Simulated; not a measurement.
## YTe: hydrostatic pressure series

Method: DFT PBEsol, scalar-relativistic, plane waves, PAW. Run with 420 eV cutoff, 12×12×12 k-mesh, Gaussian smearing of 0.10 eV, no spin polarisation.

Starting point, cell and atoms relaxed:

```
CELL_PARAMETERS angstrom
0.00000 3.03980 3.03980
3.03980 0.00000 3.03980
3.03980 3.03980 0.00000
ATOMIC_POSITIONS crystal
Y 0.00000 0.00000 0.00000
Te 0.50000 0.50000 0.50000
```

Cell and atoms are relaxed at each pressure within the symmetry of the start, at zero temperature, so transitions that lower the symmetry aren't seen. The k-mesh given is that at zero pressure and may differ at others. a, b and c are the lengths of the cell vectors above.

A cell with an odd number of electrons and no spin polarisation is a metal by construction and may be lower with spin.

```tsv
P (GPa)	V (Å³/atom)	V/V0	a (Å)	b (Å)	c (Å)
-3	29.49	1.050	4.369	4.369	4.369
0	28.09	1.000	4.299	4.299	4.299
3	26.99	0.961	4.242	4.242	4.242
8	25.55	0.910	4.165	4.165	4.165
15	24.04	0.856	4.081	4.081	4.081
30	21.80	0.776	3.951	3.951	3.951
60	19.11	0.680	3.781	3.781	3.781
```

(1) What bulk modulus and pressure derivative fit these points?

## Answers

(1) A third-order Birch–Murnaghan fit gives B0 = 70 GPa and B0' = 4.1.

Time and hardware: 7 of the runs behind this (inputs of 2 atoms) took 13 to 24 s of wall time each (median 15 s), on one thread of Arm Neoverse V2. Of these: PBEsol cell relaxation, 15 s. Launch command: `dft run input.yaml --threads 1 --pin off --max-ram 2560MiB --backend cpu --events-out ev --progress --plain --runs-dir out`. The hosts were shared, and the program was a development build.
